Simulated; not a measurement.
A plane-wave DFT run (scalar-relativistic PAW potentials unless the input names others): input and command.

```yaml
crystal:
  lattice:
    - [-1.623383802, 1.623383802, 1.623383802]
    - [1.623383802, -1.623383802, 1.623383802]
    - [1.623383802, 1.623383802, -1.623383802]
  atoms:
    - { symbol: AGx, position: [0.0, 0.0, 0.0] }
basis:
  ecutwfc: 420
kpoints:
  mp_grid: { grid: [20, 20, 20] }
hamiltonian:
  xc: pbesol
scf:
  occupations: { method: fermi_dirac, width: 0.15 }
  max_iter: 100
output:
  forces: true
  eigenvalues: true
  stress: true
```

```bash
dft run input.yaml --threads 1 --pin off --max-ram 3072MiB --backend cpu --events-out ev --progress --plain --runs-dir out
```

What is wrong with this input?

The program refuses it, because of an unknown element (crystal.atoms[0].symbol: "Ag" → "AGx"). With the sound run's settings it is accepted.

Abridged log:
```
Error: YAML parse error: error: line 7 column 17: `AGx` is not an element symbol (H … Og, case-exact)
 --> <input>:7:17
  |
5 |     - [1.623383802, 1.623383802, -1.623383802]
6 |   atoms:
7 |     - { symbol: AGx, position: [0.0, 0.0, 0.0] }
  |                 ^ `AGx` is not an element symbol (H … Og, case-exact)
8 | basis:
9 |   ecutwfc: 420
  |
```